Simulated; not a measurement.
This script for a phonon calculation by linear response of AlAs, space group Fm-3m with the program through its Python package holds a mistake.

Script `alas.py`:
```python
"""DFPT phonons of AlAs."""

from pathlib import Path

import dft as az
import numpy as np


def main() -> None:
    vectors = np.array([
        [0.0, 2.648456, 2.648456],
        [2.648456, 0.0, 2.648456],
        [2.648456, 2.648456, 0.0],
    ])
    structure = (
        az.Lattice.of(vectors)
        .atom("Al", [0.5, 0.5, 0.5])
        .atom("As", [0.0, 0.0, 0.0])
    )

    job = (
        structure.calculation()
        .functional("lda")
        .basis(38 * az.Ry)
        .occupations("fixed")
        .kpoints(6, 6, 6)
        .phonons("dfpt")
    )
    result = job.run(threads=1, backend="cpu", runs_dir="runs")
    ph = result.phonons

    print("Gamma modes (1/cm):", " ".join(f"{w:.1f}" for w in ph.gamma_omega_inv_cm))
    print("in meV:", " ".join(f"{w * 0.1239842:.2f}" for w in ph.gamma_omega_inv_cm))


if __name__ == "__main__":
    main()
```

```console
$ python alas.py
RunWarning: iter 1: σ=0 fill of 9 bands saw a band overlap (occupied 9.3337 eV > unoccupied 6.9166 eV) — on an unconverged iterate often a transient of an unconverged empty band; one that stands at the close is told there (band_overlap_at_count); if the run fails to converge, the spectrum is likely genuinely metallic [...]
RunWarning: the bands overlap at the fill by count (9 filled at each k-point of a channel): the highest filled level, 9.429541 eV at k-index 17, stands 2.5466 eV over the lowest empty one, 6.882927 eV at k-index 12, so that a fill of the lowest levels lies lower and no gap is reported. A metal, or a carrier in a [...]
Gamma modes (1/cm): 0.0 0.0 0.0 104.6 104.6 104.6
in meV: 0.00 0.00 0.00 12.97 12.97 12.97
```
(Warnings from the package without file and line, shortened.)

The script ran to its end, but the result can't be trusted. Why?

The fault: fixed occupations, though the bands overlap at this level of theory. The correction:

```diff
--- before
+++ after
@@ -24,3 +24,3 @@
         .basis(38 * az.Ry)
-        .occupations("fixed")
+        .occupations("fermi_dirac", width=0.1)
         .kpoints(6, 6, 6)
```

After the fix:

Running `python alas.py` prints:
```text
Gamma modes (1/cm): 0.0 0.0 0.0 173.4 173.4 173.4
in meV: 0.00 0.00 0.00 21.50 21.50 21.50
```

What to keep in mind:
- The cell isn't relaxed first, so the values belong to this volume.
- The mesh is modest for a metal, so energies can be off by several to tens of meV an atom and pressures by half a GPa or more; differences at equal mesh fare better.
- No non-analytic term is added, so at the zone centre the longitudinal optical modes of a polar crystal aren't split off.
- This cell is a computed structure, which may not be the phase found in nature.
- The structure is taken as given; imaginary modes can come from an unrelaxed or unstable start.
- The whole script took 6.6 s on 1 thread of Arm Neoverse V1 (shared host), peak memory 0.45 GiB.
